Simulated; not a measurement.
## GaN: from supercell energies to defect levels (N vacancy)

Level of theory: DFT PBE, scalar-relativistic, plane waves, PAW. Run with 420 eV cutoff, 2×2×2 k-mesh, shifted by half a step, Gaussian smearing of 0.01 eV, collinear spin in charge 0, +2 alone.

Host crystal, relaxed:

```
Ga N
1.0
     3.21837    0.00000    0.00000
    -1.60919    2.78719    0.00000
     0.00000    0.00000    5.24317
Ga N
2 2
Direct
  0.66667 0.33333 0.49913
  0.33333 0.66667 0.99913
  0.66667 0.33333 0.87587
  0.33333 0.66667 0.37587
```

The N vacancy was set at (0.667, 0.333, 0.876) of the host cell, in a supercell of 36 sites (423 Å³), relaxed at fixed cell in each charge q, from a start with the atoms near it displaced at random. The host's Kohn–Sham gap is 1.71 eV and its static dielectric constant 10.9 (mean). For each charge: the supercell's free energy over the neutral one with q electrons exchanged at the valence band top, F(q) − F(0) + qE_v; the image-charge term; and the term that aligns the potential far from the defect with the host's.

```tsv
q	F(q) − F(0) + qE_v (eV)	image charge (eV)	alignment (eV)
+3	-2.824	2.260	-1.240
+2	-2.232	1.004	-0.676
+1	-2.079	0.251	-0.264
0	0.000	0.000	0.000
-1	2.078	0.251	0.125
```

Problem. Add the terms and find the levels between neighbouring charges, ε(q/q′) = [A(q′) − A(q)]/(q − q′), with and without the two corrections.

Solution. A(q): -1.804 eV for +3, -1.904 eV for +2, -2.092 eV for +1, 0.000 eV for 0, 2.454 eV for -1.
```tsv
level	corrected (eV over E_v)	uncorrected (eV)
(+3/+2)	-0.10	0.59
(+2/+1)	-0.19	0.15
(+1/0)	2.09	2.08
(0/-1)	2.45	2.08
```

As a check, a point charge in a simple cubic cell of this volume has q²αe²/(2εL) = 0.250 q² eV (e² = 14.40 eV Å, α = 2.837, L = 7.51 Å); the shape of the real cell and the anisotropy of ε can change it somewhat. The term grows as q², so it pushes donor levels down and acceptor levels up. The program doubts the alignment for q = +3, +2, so levels beside it are uncertain by about that term.

Problem. Which of these charges is lowest with the Fermi level at the valence band top, at mid-gap and at the conduction band bottom?

Solution. The line A(q) + qE_F that lies lowest gives the charge: +1 at E_F = 0.00 eV, +1 at E_F = 0.86 eV, +1 at E_F = 1.71 eV. The level (+3/+2) lies above (+2/+1), so charge +2 is never the lowest: a negative-U pattern, with a direct (+3/+1) level at -0.14 eV, outside this gap. (+3/+2) and (+2/+1) and (+1/0) and (0/-1) fall outside this Kohn–Sham gap, so the change of charge isn't reached within it; the real gap is usually wider and may hold a localised level, while a level that comes from a carrier in the host's bands only marks the band edge and moves with it. In charge 0 the extra carrier may sit in the host's bands, sampled away from their edge; a term of -0.27 eV would put the level beside it at that edge (it also undoes corrections that don't apply to a spread carrier) and isn't included above. In charge -1 the extra carrier may sit in the host's bands, sampled away from their edge; a term of -0.91 eV would put the level beside it at that edge (it also undoes corrections that don't apply to a spread carrier) and isn't included above. Charges beyond those computed could lie lower near the band edges.

Problem. The neutral defect forms at 3.53 eV with atoms taken from and returned to the elements. What are the formation energies at those three Fermi levels, and what share of sites would hold the defect at 1200 K with E_F at mid-gap, if the host still stood at that temperature?

Solution. E_f = E_f(0) + A(q) + qE_F = 1.43, 2.29, 3.14 eV. In the dilute limit the share is exp(−E_f/k_BT) = exp(−2.288/0.1034) = 2.4×10⁻¹⁰, leaving out degeneracy and vibrational entropy. This is the N-rich limit; a poorer supply of N lowers E_f, in a binary host by up to its heat of formation per N atom. The small cell and the narrow Kohn–Sham gap leave errors of tenths of an eV or more, which change the share by orders of magnitude.

The nitrogen vacancy comes out as a single donor, with +1 the lowest of the computed charges throughout the Kohn–Sham gap. Removing N leaves three electrons in the four surrounding Ga dangling bonds. Two fill the symmetric, bonding-like combination, while the third would have to enter states at or above the conduction band edge and is given up to the host.

Going to +3 empties the symmetric state. The Ga neighbours then lose their mutual bonding and probably move outward, which would favour removing the electrons as a pair. The order of the levels hints at this, but their small separation doesn't establish negative-U behaviour. More accurate calculations usually find +3 stable in strongly p-type GaN; its absence here probably reflects the finite-size terms and the semilocal valence band position.

The formation energy rises from 1.43 to 3.14 eV across the gap, so the vacancy should compensate acceptors more readily than it supplies electrons to n-type material.

Time and hardware: 8 of the runs behind this (inputs of 2 to 36 atoms) took 4 s to 2.1 min of wall time each (median 50 s), on 1 to 4 threads of Intel Xeon 6975P-C (Granite Rapids) or Intel Xeon Platinum 8488C (Sapphire Rapids), where recorded. For example: PBE single point (36 atoms), 6.8 s on 4 threads; PBE relaxation (5 runs, 35 atoms), 49 s to 2.1 min each on 4 threads. Launch command of the longest: `dft run input.yaml --threads 4 --pin off --max-ram 10240MiB --backend cpu --events-out ev --progress --plain --runs-dir out`. Each time covers all that its run computed. Some machines were shared with other jobs. The program was a development build.
